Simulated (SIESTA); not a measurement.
## BaFeO3 under changes of volume

One of the cells (13.253 Å³/atom); the others are scaled copies at fixed shape and fractional positions:

```
Ba Fe O
1.0
     4.04662    0.00000    0.00000
     0.00000    4.04662    0.00000
     0.00000    0.00000    4.04662
Ba Fe O
1 1 3
Cartesian
  0.0000 0.0000 0.0000
  2.0233 2.0233 2.0233
  2.0233 0.0000 2.0233
  0.0000 2.0233 2.0233
  2.0233 2.0233 0.0000
```

| Property | Result |
| --- | --- |
| Program | SIESTA 5.4.2 |
| Functional | PBEsol |
| Potentials or basis | PseudoDojo 0.4 standard (PBEsol files) |
| Basis | DZP (energy shift 0.003 Ry; two zetas on semicore shells; d shell added on Ba) |
| Grid cutoff | 800 Ry |
| Energy shift | 0.003 Ry |
| k mesh | 7 × 7 × 7 |
| Occupations | fermi-dirac, width 0.05 eV |
| Spin | collinear spin, ferromagnetic start |
| Starting moments | [0.0, 3.0, 0.0, 0.0, 0.0] μB |

| volume (Å³/atom) | energy over the lowest point (meV/atom) | pressure (GPa) | moment (μB per cell) |
| --- | --- | --- | --- |
| 12.213 | 0.00 | -2.5 | 3.83 |
| 12.473 | 6.38 | -5.4 | 3.85 |
| 12.733 | 17.31 | -8.1 | 3.86 |
| 13.253 | 51.25 | -12.6 | 3.89 |
| 13.513 | ? | ? | ? |
| 13.773 | 98.15 | -15.9 | 3.94 |

Question: What does the run at 13.513 Å³/atom give?

Answer: Energy over the lowest point 73.34 meV/atom; pressure -14.4 GPa; moment 3.91 μB per cell.

Worked out: A Birch-Murnaghan fit of order 3 (a polynomial in V^(-2/3)) to the other rows has its minimum at 12.03 Å³/atom, just outside them, with B0 = V·E''(V) = 163 GPa and B' = 4.6. It gives 73.26 meV/atom at 13.513 Å³/atom, against the run's 73.34, and -dE/dV = -14.5 GPa, against -14.4. A parabola through the other rows of the moment, of slope 0.0854 μB per Å³/atom there, gives 3.92 μB, against the run's 3.91.

Energies are extrapolated to zero smearing.

Caveats: this set's barium file shifts pressures by up to 1 GPa against other sets; short orbitals over semicore shells can move pressures by several GPa; the basis of atomic orbitals isn't converged, which shifts pressures, moduli and gaps; a cell with one magnetic atom can't hold antiferromagnetic order, which such compounds often take.

Run times: 6 timed runs behind this (PBEsol single point; inputs of 5 atoms) took 3.8 to 4.4 min of wall time each (median 4.1 min), on one thread of Arm Neoverse V1. Launch command of the longest: `siesta < BaFeO3.fdf > BaFeO3.out 2>&1`. The hosts were shared with other jobs, which can slow a run.
